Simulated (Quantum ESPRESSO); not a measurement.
# YbP (Fm-3m) in Quantum ESPRESSO: band structure with PBEsol

Aim: the band structure of YbP with PBEsol.

Program: Quantum ESPRESSO 7.5. These are calculated values, not measurements. Logs are shortened: lines on timing, memory, paths and dates and some standing lists are left out, and cuts for length are marked.

## Step 1: The crystal as given

It takes space group Fm-3m (No. 225, cubic). The conventional cell has a = 5.551 Å, b = 5.551 Å, c = 5.551 Å, α = 90.00°, β = 90.00°, γ = 90.00°. Yb (site symmetry m-3m) is surrounded by 6 P at 2.78 Å. Around P (site symmetry m-3m) lie 6 Yb at 2.78 Å.

## Step 2: Band structure, PBEsol, collinear spin, ferromagnetic start

Input file pw.in:

```
&CONTROL
  calculation = 'scf'
  prefix = 'pwscf'
  outdir = './tmp'
  pseudo_dir = './pseudo'
  tprnfor = .true.
  tstress = .true.
  disk_io = 'low'
/
&SYSTEM
  ibrav = 0
  nat = 2
  ntyp = 2
  ecutwfc = 55
  ecutrho = 440
  nbnd = 25
  input_dft = 'pbesol'
  occupations = 'smearing'
  smearing = 'fd'
  degauss = 0.00367493
  nspin = 2
  starting_magnetization(1) = 0.0417
  starting_magnetization(2) = 0
/
&ELECTRONS
  conv_thr = 4d-10
  electron_maxstep = 120
  mixing_beta = 0.3
/
ATOMIC_SPECIES
Yb   173.0540 Yb.paw.z_24.atompaw.wentzcovitch.v1.2.upf
P     30.9738 P.pbe-n-rrkjus_psl.1.0.0.UPF
CELL_PARAMETERS angstrom
   0.0000000000    2.7757500000    2.7757500000
   2.7757500000    0.0000000000    2.7757500000
   2.7757500000    2.7757500000    0.0000000000
ATOMIC_POSITIONS crystal
Yb     0.5000000000    0.5000000000    0.5000000000
P      0.0000000000    0.0000000000    0.0000000000
K_POINTS automatic
8 8 8 0 0 0
```

Input file bands.in:

```
&CONTROL
  calculation = 'bands'
  prefix = 'pwscf'
  outdir = './tmp'
  pseudo_dir = './pseudo'
  disk_io = 'low'
  verbosity = 'high'
/
&SYSTEM
  ibrav = 0
  nat = 2
  ntyp = 2
  ecutwfc = 55
  ecutrho = 440
  nbnd = 25
  input_dft = 'pbesol'
  occupations = 'smearing'
  smearing = 'fd'
  degauss = 0.00367493
  nspin = 2
  starting_magnetization(1) = 0.0417
  starting_magnetization(2) = 0
/
&ELECTRONS
  conv_thr = 1d-08
  electron_maxstep = 120
  mixing_beta = 0.3
  diago_full_acc = .true.
  startingwfc = 'random'
/
ATOMIC_SPECIES
Yb   173.0540 Yb.paw.z_24.atompaw.wentzcovitch.v1.2.upf
P     30.9738 P.pbe-n-rrkjus_psl.1.0.0.UPF
CELL_PARAMETERS angstrom
   0.0000000000    2.7757500000    2.7757500000
   2.7757500000    0.0000000000    2.7757500000
   2.7757500000    2.7757500000    0.0000000000
ATOMIC_POSITIONS crystal
Yb     0.5000000000    0.5000000000    0.5000000000
P      0.0000000000    0.0000000000    0.0000000000
K_POINTS crystal
60
 0.0000000000  0.0000000000  0.0000000000 1
 0.0625000000  0.0000000000  0.0625000000 1
 0.1250000000  0.0000000000  0.1250000000 1
 0.1875000000  0.0000000000  0.1875000000 1
 0.2500000000  0.0000000000  0.2500000000 1
 0.3125000000  0.0000000000  0.3125000000 1
 0.3750000000  0.0000000000  0.3750000000 1
 0.4375000000  0.0000000000  0.4375000000 1
 0.5000000000  0.0000000000  0.5000000000 1
 0.5000000000  0.0625000000  0.5625000000 1
 0.5000000000  0.1250000000  0.6250000000 1
 0.5000000000  0.1875000000  0.6875000000 1
 0.5000000000  0.2500000000  0.7500000000 1
 0.4375000000  0.3125000000  0.7500000000 1
 0.3750000000  0.3750000000  0.7500000000 1
 0.3375000000  0.3375000000  0.6750000000 1
 0.3000000000  0.3000000000  0.6000000000 1
 0.2625000000  0.2625000000  0.5250000000 1
 0.2250000000  0.2250000000  0.4500000000 1
 0.1875000000  0.1875000000  0.3750000000 1
 0.1500000000  0.1500000000  0.3000000000 1
 0.1125000000  0.1125000000  0.2250000000 1
 0.0750000000  0.0750000000  0.1500000000 1
 0.0375000000  0.0375000000  0.0750000000 1
 0.0000000000  0.0000000000  0.0000000000 1
 0.0625000000  0.0625000000  0.0625000000 1
 0.1250000000  0.1250000000  0.1250000000 1
 0.1875000000  0.1875000000  0.1875000000 1
 0.2500000000  0.2500000000  0.2500000000 1
 0.3125000000  0.3125000000  0.3125000000 1
 0.3750000000  0.3750000000  0.3750000000 1
 0.4375000000  0.4375000000  0.4375000000 1
 0.5000000000  0.5000000000  0.5000000000 1
 0.5250000000  0.4500000000  0.5250000000 1
 0.5500000000  0.4000000000  0.5500000000 1
 0.5750000000  0.3500000000  0.5750000000 1
 0.6000000000  0.3000000000  0.6000000000 1
 0.6250000000  0.2500000000  0.6250000000 1
 0.5833333333  0.2500000000  0.6666666667 1
 0.5416666667  0.2500000000  0.7083333333 1
 0.5000000000  0.2500000000  0.7500000000 1
 0.5000000000  0.2857142857  0.7142857143 1
 0.5000000000  0.3214285714  0.6785714286 1
 0.5000000000  0.3571428571  0.6428571429 1
 0.5000000000  0.3928571429  0.6071428571 1
 0.5000000000  0.4285714286  0.5714285714 1
 0.5000000000  0.4642857143  0.5357142857 1
 0.5000000000  0.5000000000  0.5000000000 1
 0.4821428571  0.4821428571  0.5357142857 1
 0.4642857143  0.4642857143  0.5714285714 1
 0.4464285714  0.4464285714  0.6071428571 1
 0.4285714286  0.4285714286  0.6428571429 1
 0.4107142857  0.4107142857  0.6785714286 1
 0.3928571429  0.3928571429  0.7142857143 1
 0.3750000000  0.3750000000  0.7500000000 1
 0.6250000000  0.2500000000  0.6250000000 1
 0.5937500000  0.1875000000  0.5937500000 1
 0.5625000000  0.1250000000  0.5625000000 1
 0.5312500000  0.0625000000  0.5312500000 1
 0.5000000000  0.0000000000  0.5000000000 1
```

Potentials or basis: SSSP 1.3 efficiency PBE.

Command:

```console
$ OMP_NUM_THREADS=1 mpirun -n 2 pw.x -nk 2 -in pw.in > pw.out
$ OMP_NUM_THREADS=1 mpirun -n 2 pw.x -nk 2 -in bands.in > bands.out
```

pw.out:

```text
This program is part of the open-source Quantum ESPRESSO suite
     for quantum simulation of materials; please cite
         "P. Giannozzi et al., J. Phys.:Condens. Matter 21 395502 (2009);
         "P. Giannozzi et al., J. Phys.:Condens. Matter 29 465901 (2017);
         "P. Giannozzi et al., J. Chem. Phys. 152 154105 (2020);
     in publications or presentations arising from this work. More details at

     file Yb.paw.z_24.atompaw.wentzcovitch.v1.2.upf: wavefunction(s)  6S 0P 5D 0D 4F 0F renormalized

     IMPORTANT: XC functional enforced from input :
     Exchange-correlation= PBESOL
                           (   1   4  10   8   0   0   0)
     Any further DFT definition will be discarded
     Please, verify this is what you really want

     Message from routine setup:
     using ibrav=0 with symmetry is DISCOURAGED, use correct ibrav instead

     K-points division:     npool     =       2
     Subspace diagonalization in iterative solution of the eigenvalue problem:
     a serial algorithm will be used

     G-vector sticks info
     --------------------
     sticks:   dense  smooth     PW     G-vecs:    dense   smooth      PW
     Sum        1663     847    253                44975    16049    2685

     Using Slab Decomposition

     bravais-lattice index     =            0
     lattice parameter (alat)  =       7.4181  a.u.
     unit-cell volume          =     288.6474 (a.u.)^3
     number of atoms/cell      =            2
     number of atomic types    =            2
     number of electrons       =        29.00
     number of Kohn-Sham states=           25
     kinetic-energy cutoff     =      55.0000  Ry
     charge density cutoff     =     440.0000  Ry
     scf convergence threshold =      4.0E-10
     mixing beta               =       0.3000
     number of iterations used =            8  plain     mixing
     Exchange-correlation= PBESOL
                           (   1   4  10   8   0   0   0)

     celldm(1)=   7.418126  celldm(2)=   0.000000  celldm(3)=   0.000000
     celldm(4)=   0.000000  celldm(5)=   0.000000  celldm(6)=   0.000000

     crystal axes: (cart. coord. in units of alat)
               a(1) = (   0.000000   0.707107   0.707107 )
               a(2) = (   0.707107   0.000000   0.707107 )
               a(3) = (   0.707107   0.707107   0.000000 )

     reciprocal axes: (cart. coord. in units 2 pi/alat)
               b(1) = ( -0.707107  0.707107  0.707107 )
               b(2) = (  0.707107 -0.707107  0.707107 )
               b(3) = (  0.707107  0.707107 -0.707107 )

     PseudoPot. # 1 for Yb read from file:
     Yb.paw.z_24.atompaw.wentzcovitch.v1.2.upf
     Pseudo is Projector augmented-wave + core cor, Zval = 24.0
     Generated using ATOMPAW code
     Shape of augmentation charge: BESSEL
     Using radial grid of 1117 points,  8 beta functions with:
                l(1) =   0
                l(2) =   0
                l(3) =   1
                l(4) =   1
                l(5) =   2
                l(6) =   2
                l(7) =   3
                l(8) =   3
     Q(r) pseudized with 0 coefficients

     PseudoPot. # 2 for P  read from file:
     P.pbe-n-rrkjus_psl.1.0.0.UPF
     Pseudo is Ultrasoft + core correction, Zval =  5.0
     Generated using "atomic" code by A. Dal Corso  v.5.1
     Using radial grid of 1147 points,  6 beta functions with:
                l(1) =   0
                l(2) =   0
                l(3) =   1
                l(4) =   1
                l(5) =   2
                l(6) =   2
     Q(r) pseudized with 0 coefficients

     atomic species   valence    mass     pseudopotential
     Yb               24.00   173.05400     Yb( 1.00)
     P                 5.00    30.97380     P ( 1.00)

     Starting magnetic structure
     atomic species   magnetization
     Yb              0.042
     P               0.000

     48 Sym. Ops., with inversion, found

   Cartesian axes

     site n.     atom                  positions (alat units)
         1        Yb     tau(   1) = (   0.7071068   0.7071068   0.7071068  )
         2        P      tau(   2) = (   0.0000000   0.0000000   0.0000000  )

     number of k points=    29  Fermi-Dirac smearing, width (Ry)=  0.0037
                       cart. coord. in units 2pi/alat
        k(    1) = (   0.0000000   0.0000000   0.0000000), wk =   0.0019531
        k(    2) = (   0.0883883   0.0883883  -0.0883883), wk =   0.0156250
        k(    3) = (   0.1767767   0.1767767  -0.1767767), wk =   0.0156250
        k(    4) = (   0.2651650   0.2651650  -0.2651650), wk =   0.0156250
        k(    5) = (  -0.3535534  -0.3535534   0.3535534), wk =   0.0078125
        k(    6) = (   0.1767767   0.0000000   0.0000000), wk =   0.0117188
[... 21 lines left out ...]
        k(   28) = (  -0.7071068   0.1767767  -0.0000000), wk =   0.0234375
        k(   29) = (  -0.7071068   0.3535534   0.0000000), wk =   0.0117188

     Dense  grid:    44975 G-vectors     FFT dimensions: (  50,  50,  50)

     Smooth grid:    16049 G-vectors     FFT dimensions: (  36,  36,  36)

     Generating pointlists ...
     new r_m :   0.2917 (alat units)  2.1637 (a.u.) for type    1
     new r_m :   0.2917 (alat units)  2.1637 (a.u.) for type    2

     Initial potential from superposition of free atoms

     starting charge      28.9958, renormalised to      29.0000
     Starting wfcs are   36 randomized atomic wfcs
     Checking if some PAW data can be deallocated...

     Self-consistent Calculation

     iteration #  1     ecut=    55.00 Ry     beta= 0.30
     Davidson diagonalization with overlap
     ethr =  1.00E-02,  avg # of iterations =  7.2

     Threshold (ethr) on eigenvalues was too large:
     Diagonalizing with lowered threshold

     Davidson diagonalization with overlap
     ethr =  8.52E-04,  avg # of iterations =  1.6

     total energy              =   -1016.50694764 Ry
     estimated scf accuracy    <       0.24794542 Ry
[... 194 lines left out ...]
     iteration # 21     ecut=    55.00 Ry     beta= 0.30
     Davidson diagonalization with overlap
     ethr =  4.48E-12,  avg # of iterations =  3.4

     Magnetic moment per site  (integrated on atomic sphere of radius R)
     atom   1 (R=0.292)  charge= 21.5860  magn=  0.0811
     atom   2 (R=0.292)  charge=  3.8878  magn=  0.0039

     End of self-consistent calculation

 ------ SPIN UP ------------

          k = 0.0000 0.0000 0.0000 (  1989 PWs)   bands (ev):

   -39.4241 -11.4688 -11.4688 -11.4688   1.4125  10.9555  10.9555  10.9555
    11.3661  11.4155  11.4155  11.4155  13.2702  13.2702  13.2702  14.4683
    14.4683  14.4683  15.4055  15.4055  16.7524  21.2819  27.4804  27.4804
    27.4804
[... 129 lines left out ...]
   -39.4143 -11.6368 -11.6046 -11.5301   3.0646   9.4020   9.6710  10.6810
    11.3152  11.3249  11.3453  11.3510  11.3784  11.4501  11.6826  14.2222
    17.5075  18.1714  18.3671  18.5753  20.4465  22.3239  23.7883  24.7325
    25.8738

          k =-0.7071 0.0000 0.0000 (  2012 PWs)   bands (ev):

   -39.4141 -11.6714 -11.5496 -11.5496   2.7796   9.4920  10.8379  10.8379
    11.3214  11.3527  11.3532  11.3532  11.4505  12.1763  12.1936  12.1936
    16.1811  16.7761  19.0016  19.0016  20.1078  23.4029  25.5228  25.5228
    26.7262
[... 38 lines left out ...]
   -39.4148 -11.6366 -11.5960 -11.5244   3.1515   8.8440   9.9852  10.4150
    11.3120  11.3176  11.3376  11.3562  11.3706  11.4520  11.5196  16.0196
    16.1732  17.4491  18.5254  19.5976  20.9896  22.5477  23.0866  24.1210
    25.0575

          k =-0.7071 0.1768-0.0000 (  1996 PWs)   bands (ev):

   -39.4141 -11.6537 -11.5676 -11.5539   2.9341   9.5809  10.3496  10.4745
    11.3176  11.3458  11.3496  11.3525  11.4390  11.4503  11.6761  13.8487
    16.4950  18.0804  18.1744  19.0160  20.3013  22.8041  24.9977  25.4106
    25.9006

          k =-0.7071 0.3536 0.0000 (  1984 PWs)   bands (ev):

   -39.4141 -11.6108 -11.6108 -11.5582   3.1034   9.7542   9.8954   9.8954
    11.3170  11.3170  11.3477  11.3591  11.3591  11.4502  11.5175  16.0377
    16.0377  16.5831  18.9358  19.0306  22.4310  23.1132  23.4228  23.4228
    25.3035

 ------ SPIN DOWN ----------

          k = 0.0000 0.0000 0.0000 (  1989 PWs)   bands (ev):

   -39.3903 -11.4450 -11.4450 -11.4450   1.4176  11.0082  11.0082  11.0082
    11.4223  11.4789  11.4789  11.4789  13.2899  13.2899  13.2899  14.4741
    14.4741  14.4741  15.4139  15.4139  16.7571  21.2855  27.4894  27.4894
    27.4894
[... 129 lines left out ...]
   -39.3805 -11.6135 -11.5812 -11.5065   3.0701   9.4086   9.6770  10.7018
    11.3809  11.3891  11.4107  11.4136  11.4398  11.5075  11.7318  14.2299
    17.5158  18.1797  18.3748  18.5854  20.4558  22.3304  23.7969  24.7386
    25.8818

          k =-0.7071 0.0000 0.0000 (  2012 PWs)   bands (ev):

   -39.3804 -11.6482 -11.5261 -11.5261   2.7848   9.4981  10.8755  10.8755
    11.3874  11.4154  11.4178  11.4178  11.5079  12.1807  12.2271  12.2271
    16.1881  16.7857  19.0106  19.0106  20.1189  23.4075  25.5273  25.5273
    26.7325
[... 38 lines left out ...]
   -39.3811 -11.6133 -11.5726 -11.5008   3.1572   8.8497   9.9919  10.4256
    11.3765  11.3820  11.4033  11.4185  11.4342  11.5096  11.5779  16.0267
    16.1804  17.4579  18.5337  19.6076  20.9969  22.5547  23.0970  24.1290
    25.0645

          k =-0.7071 0.1768-0.0000 (  1996 PWs)   bands (ev):

   -39.3803 -11.6304 -11.5441 -11.5304   2.9394   9.5869  10.3659  10.4883
    11.3834  11.4104  11.4149  11.4152  11.4918  11.5077  11.7297  13.8578
    16.5029  18.0900  18.1823  19.0250  20.3116  22.8102  25.0057  25.4150
    25.9083

          k =-0.7071 0.3536 0.0000 (  1984 PWs)   bands (ev):

   -39.3803 -11.5874 -11.5874 -11.5347   3.1089   9.7628   9.9019   9.9019
    11.3817  11.3817  11.4139  11.4215  11.4215  11.5075  11.5776  16.0449
    16.0449  16.5913  18.9467  19.0397  22.4379  23.1238  23.4304  23.4304
    25.3079

     the Fermi energy is    11.7588 ev

!    total energy              =   -1016.66092890 Ry
     estimated scf accuracy    <          1.7E-10 Ry
     smearing contrib. (-TS)   =      -0.00241904 Ry
     internal energy E=F+TS    =   -1016.65850986 Ry

     The total energy is F=E-TS. E is the sum of the following terms:
     one-electron contribution =    -382.61707724 Ry
     hartree contribution      =     174.52939416 Ry
     xc contribution           =     -42.35747034 Ry
     ewald contribution        =    -287.58853525 Ry
     one-center paw contrib.   =    -478.62482118 Ry

     total magnetization       =     0.09 Bohr mag/cell
     absolute magnetization    =     0.09 Bohr mag/cell

     convergence has been achieved in  21 iterations

     Forces acting on atoms (cartesian axes, Ry/au):

     atom    1 type  1   force =     0.00000000   -0.00000000   -0.00000000
     atom    2 type  2   force =    -0.00000000    0.00000000    0.00000000

     Total force =     0.000000     Total SCF correction =     0.000000

     Computing stress (Cartesian axis) and pressure

          total   stress  (Ry/bohr**3)                   (kbar)     P=      -15.42
  -0.00010483   0.00000000   0.00000000          -15.42        0.00        0.00
   0.00000000  -0.00010483  -0.00000000            0.00      -15.42       -0.00
   0.00000000  -0.00000000  -0.00010483            0.00       -0.00      -15.42

=------------------------------------------------------------------------------=
   JOB DONE.
=------------------------------------------------------------------------------=
```

Wall time 1.9 min (2 MPI ranks of Intel Xeon Platinum 8559C (Emerald Rapids), shared host); peak memory 0.6 GiB.

What came out:

```
Free energy                                           : -13832.3766 eV
Pressure                                              : -1.5 GPa
Band gap on the k mesh                                : none (metal or under the smearing width)
Net moment                                            : 0.09 μB per cell
Absolute moment                                       : 0.09 μB per cell
Site moments                                          : Yb +0.08; P +0.00 μB
Valence electrons inside the program's atomic spheres : Yb 21.59; P 3.89
```

Levels at the corners of the path, in eV from the Fermi level:
Spin up:
```
point  band 13  band 14  band 15  band 16  band 17  band 18
    Γ     1.51     1.51     1.51     2.71     2.71     2.71
    X    -0.31     0.42     0.43     0.43     4.42     5.02
    W    -0.40    -0.31    -0.24     4.28     4.28     4.82
    K    -0.38    -0.31    -0.08     2.46     5.75     6.41
    Γ     1.51     1.51     1.51     2.71     2.71     2.71
    L    -0.41    -0.34    -0.32     4.88     6.08     6.14
    U    -0.38    -0.31    -0.08     2.46     5.75     6.41
    W    -0.40    -0.31    -0.24     4.28     4.28     4.82
    L    -0.41    -0.34    -0.32     4.88     6.08     6.14
    K    -0.38    -0.31    -0.08     2.46     5.75     6.41
    U    -0.38    -0.31    -0.08     2.46     5.75     6.41
    X    -0.31     0.42     0.43     0.43     4.42     5.02
```
Spin down:
```
point  band 12  band 13  band 14  band 15  band 16  band 17  band 18  band 19
    Γ    -0.28     1.53     1.53     1.53     2.72     2.72     2.72     3.66
    X    -0.34    -0.25     0.42     0.47     0.47     4.43     5.03     7.25
    W    -0.34    -0.34    -0.25    -0.18     4.29     4.29     4.83     7.19
    K    -0.34    -0.32    -0.25    -0.03     2.47     5.76     6.42     6.62
    Γ    -0.28     1.53     1.53     1.53     2.72     2.72     2.72     3.66
    L    -0.34    -0.34    -0.28    -0.26     4.89     6.09     6.15     6.15
    U    -0.34    -0.32    -0.25    -0.03     2.47     5.76     6.42     6.62
    W    -0.34    -0.34    -0.25    -0.18     4.29     4.29     4.83     7.19
    L    -0.34    -0.34    -0.28    -0.26     4.89     6.09     6.15     6.15
    K    -0.34    -0.32    -0.25    -0.03     2.47     5.76     6.42     6.62
    U    -0.34    -0.32    -0.25    -0.03     2.47     5.76     6.42     6.62
    X    -0.34    -0.25     0.42     0.47     0.47     4.43     5.03     7.25
```

Caveat: the potentials were made for another functional, which shifts forces and pressure; spin-orbit coupling is left out, which moves the levels of the heavy elements; without U or exact exchange the f levels are misplaced, which can close gaps and shift moments and volumes. The state reached can hang on the start; a lower one may exist.
